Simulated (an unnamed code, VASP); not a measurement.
**TlCl in VASP and in the unnamed code**

```
Tl Cl
1.0
     3.83400    0.00000    0.00000
     0.00000    3.83400    0.00000
     0.00000    0.00000    3.83400
Tl Cl
1 1
Direct
  0.99823 0.99743 0.99230
  0.49635 0.50158 0.49222
```

Alike in both runs: functional PBE; dispersion D3(BJ); k mesh 4 × 4 × 4; no spin polarisation.

The unnamed code relaxed the structure, and its values are those at the end. VASP's run is a single point on that final structure, the one shown.

|  | VASP | unnamed code |
| --- | --- | --- |
| version | VASP 6.6.1 | unnamed code |
| potentials or method | VASP PAW PBE potentials, release 64 (Tl_d, Cl) | plane waves, PAW |
| plane-wave cutoff (eV) | 520 | 470 |
| occupations | gaussian, width 0.01 eV | fixed |
| valence electrons in the cell | 20 | 20 |

|  | VASP | unnamed code | unnamed code less VASP |
| --- | --- | --- | --- |
| gap on the k mesh at the Fermi level (eV) | 2.08 | 2.07 | -0.008 |
| rms of the force components (eV/Å) | 0.003 | 0.003 | 0.0000 |
| dispersion energy (meV/atom) | -255.1 | -255.2 | -0.07 |

The unnamed code warned: «dispersion_switch_in_reach».

Caveats: spin-orbit coupling is left out, which as a rule narrows the gap of such compounds by several tenths of an eV. A k mesh can miss the band edges. A hybrid or GW would open this gap; PBE tends to underestimate it.

How long it took:

- unnamed code: 10 s of wall time on 1 thread of an Arm Neoverse V1.

Each run was timed once on a host shared with other jobs, which can slow it. The unnamed code's time covers its whole relaxation, of 3 steps. The unnamed code was a development build. These times show the scale of the cost.
